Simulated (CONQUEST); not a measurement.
A run of CONQUEST 1.3 is set up as follows.

Conquest_input

```
IO.Title ScIr2
IO.Coordinates coords.dat
IO.FractionalAtomicCoords T
IO.Iprint 2
IO.Iprint_init 1
General.NumberOfSpecies 2
General.PseudopotentialType hamann
AtomMove.TypeOfRun static
AtomMove.FullStress T
Grid.GridCutoff 150
DM.SolutionMethod diagon
Diag.MPMesh T
Diag.GammaCentred T
Diag.MPMeshX 5
Diag.MPMeshY 5
Diag.MPMeshZ 4
Diag.kT 0.00183747
minE.SCTolerance 1e-6
SC.MaxIters 100
IO.AtomChargeOutput T
%block ChemicalSpeciesLabel
1 192.220 Ir
2 44.960 Sc
%endblock
```

The input coords.dat:

```
    9.8186779796     0.0000000000     0.0000000000
    0.0000000000     9.8186779796     0.0000000000
    0.0000000000     0.0000000000    13.8857075638
12
  0.4848805000   0.7426265000   0.3785925000 1 T T T
  0.9848805000   0.2426265000   0.8785925000 1 T T T
  0.2572925000   0.4971285000   0.6244485000 1 T T T
  0.7572925000   0.9971285000   0.1244485000 1 T T T
  0.4973660000   0.2605420000   0.3816750000 1 T T T
  0.9973660000   0.7605420000   0.8816750000 1 T T T
  0.2559805000   0.9985325000   0.1268865000 1 T T T
  0.7559805000   0.4985325000   0.6268865000 1 T T T
  0.4995160000   0.0017180000   0.7535960000 2 T T T
  0.9995160000   0.5017180000   0.2535960000 2 T T T
  0.0032700000   0.9986800000   0.5011170000 2 T T T
  0.5032700000   0.4986800000   0.0011170000 2 T T T
```

Potentials or basis: PseudoDojo NC PBE, DZP, grid cutoff 150 Ha.

Run with:

```console
$ OMP_NUM_THREADS=1 Conquest
```

Problem. Predict the largest force.

Solution. 3.122 eV/Å.

Problem. Estimate the pressure.

Solution. 11.0 GPa.

Problem. What does it give for the Mulliken charges?

Solution. Ir -0.26, -0.25; Sc +0.51, +0.52 e.

Forces on the atoms (eV/Å):
```
Ir   0.820  2.132 -0.816
Ir   0.820  2.132 -0.816
Ir  -1.663  0.139  2.364
Ir  -1.663  0.139  2.364
Ir   0.706 -2.604 -1.571
Ir   0.706 -2.604 -1.571
Ir   0.489  0.444  0.163
Ir   0.489  0.444  0.163
Sc  -0.105 -0.134 -0.151
Sc  -0.105 -0.134 -0.151
Sc  -0.230  0.022  0.008
Sc  -0.230  0.022  0.008
```

Caveat: the box holds several primitive cells, so bands are folded and the points are those of the box's own zone; the basis of atomic orbitals isn't converged, which shifts pressures, moduli and gaps. The run has no spin-orbit coupling, so splittings on Ir are missing.

Run time: the PBE single point behind this needed 5.9 min of wall time on one thread of Intel Xeon 6975P-C (Granite Rapids). The host was shared with other jobs.
